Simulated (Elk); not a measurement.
# Fe L3-edge absorption of FeNi

```xyz
2
Lattice="2.5330 0.0000 0.0000 0.0000 2.5330 0.0000 0.0000 0.0000 3.5820" Properties=species:S:1:pos:R:3 pbc="T T T"
Fe    0.0000    0.0000    0.0000
Ni    1.2665    1.2665    1.7910
```

Atom numbers follow the list: Fe1, Ni2.

Conventional cell: a = 2.533 Å, b = 2.533 Å, c = 3.582 Å, α = 90.00°, β = 90.00°, γ = 90.00°. Fe (atom 1) has 8 Ni at 2.53 Å and 4 Fe at 2.53 Å as nearest neighbours. Around Ni (atom 2) lie 8 Fe at 2.53 Å and 4 Ni at 2.53 Å.

The cell comes from COD entry 9010017, which wasn't checked; take it as a given geometry.

Runs of this kind can end on a higher state of the open shell or of the magnetic order, so this needn't be the ground state of the method.

Computed with DFT, PBE, all-electron APW+lo, Dirac cores, scalar-relativistic bands with second-variational spin-orbit coupling (Elk 11.2.3 with local patches).

Numerical set-up: a Γ-centred 11×11×8 k mesh, Fermi–Dirac smearing of 0.272 eV, R·Kmax = 8 on the mean sphere radius, lmax = 10, spin-polarised from start moments Fe1 up, Ni2 up, magnetisation along z, ending with a spin moment of 3.03 μB in the cell; no run of a second program bears this one out, and levels, gaps and moments can depend on Elk's basis and start; second-variational spin–orbit splittings of p shells run somewhat low.

The Fe 2p shell is put among the bands by a local orbital, and Im ε is summed over dipole transitions between independent particles: no core hole and no many-body shifts, Lorentzian width 0.27 eV, then smoothed by a Gaussian of σ = 0.45 eV. The mean is that of the xx, yy and zz components. Energies count from the threshold (the core level to the lowest empty state), 687 eV on the Kohn–Sham scale; measured edges lie higher. Transitions from the deeper spin–orbit partner start 12.7 eV higher and lie outside the range shown. Heights depend on the basis, and the smearing of the occupations adds weight just under the threshold. Peak positions grow less certain, by 1 to 2 eV, past some 12 eV over an onset, and fine ripples come from the finite k mesh.

Problem. Where do the distinct peaks (prominence of 5 units or more within the range shown) of the orientation-averaged spectrum lie (height, with the largest as 100)?

Solution. 1.3 eV (100).

Problem. Tabulate the spectrum, scaled to 100 at the maximum of the mean.

Solution. 
```
E − threshold (eV)  mean  E ∥ x  E ∥ y  E ∥ z
              -1.5     5      5      5      5
              -0.5    18     18     18     18
               0.5    62     59     59     69
               1.5   100     98     98    102
               2.5    52     54     54     49
               3.5    26     26     26     25
               4.5    17     17     17     17
               5.5    12     12     12     12
               6.5    12     11     11     12
               7.5    15     15     15     15
               8.5    13     13     13     12
               9.4    12     12     12     11
              10.4    14     14     14     13
              11.4    17     17     17     16
```

Run time: the Elk run behind this (2 atoms in its input) took 19 min (wall time) on one thread (processor not recorded).
